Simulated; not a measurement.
Crystal: Cl.

```xyz
4
Lattice="3.1450 -2.2500 0.0000 3.1450 2.2500 0.0000 0.0000 0.0000 8.2100" Properties=species:S:1:pos:R:3 pbc="T T T"
Cl    3.1450    0.5850    3.2840
Cl    3.1450    1.6650    7.3890
Cl    3.1450   -0.5850    4.9260
Cl    3.1450   -1.6650    0.8210
```

* Program: an electronic-structure code
* Task: relaxation of cell and atoms
* Functional: PBE
* Potentials or basis: built-in PAW earlier set
* Cutoff: 660 eV (not typed: the program's choice for these potentials)
* k mesh: 7 × 7 × 4
* Occupations: fermi-dirac, width 0.05 eV
* Spin: no spin polarisation

At the start: volume 29.05 Å³/atom.

Problem. How do energy, volume and symmetry change on relaxing?

Solution. It ends after 13 steps and the volume is 35.54 Å³/atom (+22.3 %); space group Cmce (No. 64, to 0.05 Å).

The path:
| step | energy change (eV) | largest force (eV/Å) | volume (Å³) |
| --- | --- | --- | --- |
| 1 | 0.0000 | 0.0996 | 116.19 |
| 2 | -0.0420 | 0.0327 | 122.61 |
| 3 | -0.0630 | 0.0305 | 129.95 |
| 4 | -0.0744 | 0.1382 | 132.51 |
| 5 | -0.0825 | 0.0042 | 136.34 |
| 6 | -0.0850 | 0.0069 | 138.52 |
| 7 | -0.0851 | 0.0100 | 139.35 |
| 8 | -0.0852 | 0.0101 | 139.99 |
| 9 | -0.0882 | 0.0150 | 139.99 |
| 10 | -0.0882 | 0.0012 | 139.99 |
| 11 | -0.0884 | 0.0016 | 141.78 |
| 12 | -0.0885 | 0.0022 | 142.16 |
| 13 | -0.0885 | 0.0023 | 142.16 |

Final structure:
```
Cl
1.0
     3.96762   -2.14450    0.00000
     3.96762    2.14450    0.00000
     0.00000    0.00000    8.35396
Cl
4
Direct
  0.38724 0.61276 0.39344
  0.11276 0.88724 0.89344
  0.61276 0.38724 0.60656
  0.88724 0.11276 0.10656
```

Caveat: the volume moved by over 15 %; the plane-wave basis is chosen anew once the cell has moved, so the energies of steps on either side of that aren't comparable.

Cost: the PBE cell relaxation behind this (4 atoms in its input) took 94 s on 2 threads of AMD EPYC 7R32 (Zen 2), with a peak memory of 0.63 GiB. The command was `dft run input.yaml --threads 2 --pin off --max-ram 5632MiB --backend cpu --events-out ev --progress --plain --runs-dir out`. The host was shared with other jobs. The program was a development build.
